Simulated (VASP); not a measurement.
# CeH3 (Fm-3m) in VASP: notebook, part 2 of 2

VASP 6.6.1. Earlier steps stand in the parts before.

## 3. Single point, PBE, collinear spin, ferromagnetic start

Input file run.py:

```python
from ase.calculators.vasp import Vasp
from ase.dft.bandgap import bandgap
from ase.io import read

atoms = read('CeH3.cif')
atoms.set_initial_magnetic_moments([1.0, 0.0, 0.0, 0.0])
calc = Vasp(
    directory='calc',
    xc='pbe',
    pp='PBE',
    setups='recommended',
    prec='Accurate',
    encut=520,
    ediff=1e-06,
    ismear=0,
    sigma=0.02,
    lreal=False,
    lasph=True,
    nelm=120,
    algo='Fast',
    isif=2,
    lwave=False,
    lcharg=False,
    ispin=2,
    lorbit=11,
    lmaxmix=6,
    kpts=[8, 8, 8],
    gamma=True,
    nbands=20,
)
atoms.calc = calc

print('energy (eV):', atoms.get_potential_energy())
print('free energy (eV):', atoms.get_potential_energy(force_consistent=True))
print('forces (eV/A):')
print(atoms.get_forces())
print('stress (eV/A^3, Voigt):', atoms.get_stress())
print('Fermi level (eV):', calc.get_fermi_level())
print('moment (muB):', atoms.get_magnetic_moment())
print('site moments (muB):', atoms.get_magnetic_moments())
gap, top, bottom = bandgap(calc)
print('band gap (eV):', gap, 'from (spin, k, band)', top, 'to', bottom)
```

Input file CeH3.cif:

```cif
data_CeH3
_cell_length_a 3.85102621
_cell_length_b 3.85102621
_cell_length_c 3.85102621
_cell_angle_alpha 60.00000000
_cell_angle_beta 60.00000000
_cell_angle_gamma 60.00000000
_space_group_name_H-M_alt 'P1'
_space_group_name_Hall 'P 1'
_space_group_IT_number 1
loop_
_space_group_symop_operation_xyz
'x,y,z'
loop_
_atom_site_label
_atom_site_type_symbol
_atom_site_symmetry_multiplicity
_atom_site_Wyckoff_symbol
_atom_site_fract_x
_atom_site_fract_y
_atom_site_fract_z
_atom_site_occupancy
Ce1 Ce 1 a 0.0000000000 0.0000000000 0.0000000000 1
H1 H 1 a 0.2500000000 0.2500000000 0.2500000000 1
H2 H 1 a 0.7500000000 0.7500000000 0.7500000000 1
H3 H 1 a 0.5000000000 0.5000000000 0.5000000000 1
```

Potentials or basis: VASP PAW PBE potentials, release 64 (Ce, H).

Command:

```console
$ python run.py
```

Run time: 64 s. Hardware: 1 thread of Intel Xeon 6975P-C (Granite Rapids), shared host; peak memory 0.22 GiB.

It converged, with:

```
Free energy                                           : -17.9894 eV
Pressure                                              : -0.6 GPa
Band gap on the k mesh                                : none (metal or under the smearing width)
Net moment                                            : 1.00 μB per cell
Site moments                                          : Ce +0.94; H -0.01 μB
Valence electrons inside the program's atomic spheres : Ce 9.61; H 0.56, 0.49
```

Levels at points of the mesh, in eV from the Fermi level:
Spin up:
```csv
k point,band 6,band 7,band 8,band 9,band 10,band 11
"(0.00, 0.00, 0.00)",-3.02,0.21,0.21,0.21,0.35,0.35
"(0.50, 0.00, 0.00)",-4.10,-2.23,0.00,0.00,0.25,0.25
"(0.50, 0.50, 0.00)",-5.53,-3.12,0.01,0.01,0.04,0.50
```
Spin down:
```csv
k point,band 5,band 6,band 7,band 8,band 9,band 10
"(0.00, 0.00, 0.00)",-8.20,-2.99,0.59,0.59,0.59,0.64
"(0.50, 0.00, 0.00)",-6.06,-4.04,-2.17,0.45,0.45,0.81
"(0.50, 0.50, 0.00)",-5.60,-5.48,-3.04,0.85,0.85,0.92
```

Caveat: the magnetic or orbital state may not be the lowest; spin-orbit coupling is left out, which moves the levels of the heavy elements; without U or exact exchange the f levels are misplaced, which can close gaps and shift moments and volumes. The state reached can hang on the start; a lower one may exist.

## 4. Relaxation of the atoms, RPBE+D3, collinear spin, ferromagnetic start (volume scaled by 0.92)

run.py: that of step 3 with these lines changed.

```diff
@@ -1,3 +1,2 @@
 from ase.calculators.vasp import Vasp
-from ase.dft.bandgap import bandgap
 from ase.io import read
@@ -8,3 +7,3 @@
     directory='calc',
-    xc='pbe',
+    xc='rpbe',
     pp='PBE',
@@ -13,5 +12,5 @@
     encut=520,
-    ediff=1e-06,
-    ismear=0,
-    sigma=0.02,
+    ediff=1e-07,
+    ismear=-5,
+    sigma=0.05,
     lreal=False,
@@ -26,5 +25,8 @@
     lmaxmix=6,
+    ivdw=11,
+    ibrion=2,
+    nsw=40,
+    ediffg=-0.01,
     kpts=[8, 8, 8],
     gamma=True,
-    nbands=20,
 )
@@ -40,3 +42,5 @@
 print('site moments (muB):', atoms.get_magnetic_moments())
-gap, top, bottom = bandgap(calc)
-print('band gap (eV):', gap, 'from (spin, k, band)', top, 'to', bottom)
+print('cell (A, degrees):', atoms.cell.cellpar())
+print('volume (A^3):', atoms.get_volume())
+print('scaled positions:')
+print(atoms.get_scaled_positions())
```

CeH3.cif: that of step 3 with these lines changed.

```diff
@@ -1,5 +1,5 @@
 data_CeH3
-_cell_length_a 3.85102621
-_cell_length_b 3.85102621
-_cell_length_c 3.85102621
+_cell_length_a 3.74546506
+_cell_length_b 3.74546506
+_cell_length_c 3.74546506
 _cell_angle_alpha 60.00000000
```

Potentials or basis: VASP PAW PBE potentials, release 64 (Ce, H).

Command:

```console
$ python run.py
```

Standard output:

```text
energy (eV): -18.32850758
free energy (eV): -18.32850758
forces (eV/A):
[[-0.  0.  0.]
 [-0.  0. -0.]
 [ 0. -0. -0.]
 [-0.  0.  0.]]
stress (eV/A^3, Voigt): [-0.04071762 -0.04071762 -0.04071762 -0.         -0.         -0.        ]
Fermi level (eV): 7.77221708
moment (muB): 1.0109206
site moments (muB): [ 0.929 -0.006 -0.006 -0.008]
cell (A, degrees): [ 3.74546506  3.74546506  3.74546506 60.         60.         60.        ]
volume (A^3): 37.15371559669219
scaled positions:
[[0.   0.   0.  ]
 [0.25 0.25 0.25]
 [0.75 0.75 0.75]
 [0.5  0.5  0.5 ]]
```

OUTCAR:

```text
ENCUT = 520.000000
   EDIFF = 1.00e-07
   EDIFFG = -1.00e-02
   GGA = RP
   PREC = Accurate
   IBRION = 2
   ISIF = 2
   ISMEAR = -5
   ISPIN = 2
   LORBIT = 11
   NELM = 120
   NSW = 40
[... 998 lines left out ...]
    3        0.577   0.007   0.000   0.000   0.584
    4        0.501   0.005   0.000   0.000   0.506
--------------------------------------------------
tot          3.711   5.775   0.738   1.162  11.387

 magnetization (x)

# of ion       s       p       d       f       tot
--------------------------------------------------
    1        0.001  -0.003   0.045   0.887   0.929
    2       -0.007   0.001   0.000   0.000  -0.006
    3       -0.007   0.001   0.000   0.000  -0.006
    4       -0.009   0.001   0.000   0.000  -0.008
--------------------------------------------------
tot         -0.023  -0.000   0.045   0.887   0.909
```

INCAR:

```text
ENCUT = 520.000000
SIGMA = 0.050000
EDIFF = 1.00e-07
EDIFFG = -1.00e-02
ALGO = Fast
GGA = RP
PREC = Accurate
IBRION = 2
ISIF = 2
ISMEAR = -5
ISPIN = 2
LMAXMIX = 6
LORBIT = 11
NELM = 120
NSW = 40
IVDW = 11
LASPH = .TRUE.
LCHARG = .FALSE.
LWAVE = .FALSE.
LREAL = .FALSE.
MAGMOM = 1*1.0000 3*0.0000
```

It took 92 s on 1 thread of Intel Xeon 6975P-C (Granite Rapids), shared host; peak memory 0.21 GiB.

What came out:

```yaml
Free_energy: -18.3285 eV
Pressure_after_relaxing: 6.5 GPa
Band_gap_on_the_k_mesh: none (metal or under the smearing width)
Net_moment: 1.01 μB per cell
Site_moments: Ce +0.93; H -0.01 μB
Valence_electrons_inside_the_program's_atomic_spheres: Ce 9.71; H 0.58, 0.51
Dispersion_energy_per_atom: -0.225 eV
```

Final structure:
```cif
data_structure
_symmetry_space_group_name_H-M 'P 1'
_symmetry_Int_Tables_number 1
_cell_length_a 3.7455
_cell_length_b 3.7455
_cell_length_c 3.7455
_cell_angle_alpha 60.000
_cell_angle_beta 60.000
_cell_angle_gamma 60.000
_cell_volume 37.15
loop_
_atom_site_label
_atom_site_type_symbol
_atom_site_fract_x
_atom_site_fract_y
_atom_site_fract_z
_atom_site_occupancy
Ce1 Ce 0.00000 0.00000 0.00000 1
H1 H 0.25000 0.25000 0.25000 1
H2 H 0.75000 0.75000 0.75000 1
H3 H 0.50000 0.50000 0.50000 1
```

Caveat: the magnetic or orbital state may not be the lowest; the relaxation stopped at its first step, so nothing moved; the PAW data sets were made with another functional, which shifts forces and pressure a little; spin-orbit coupling is left out, which moves the levels of the heavy elements; without U or exact exchange the f levels are misplaced, which can close gaps and shift moments and volumes; pairwise dispersion overbinds metals, which lowers pressure and volume; tetrahedron occupations give inexact forces and stress in metals. The state reached can hang on the start; a lower one may exist.
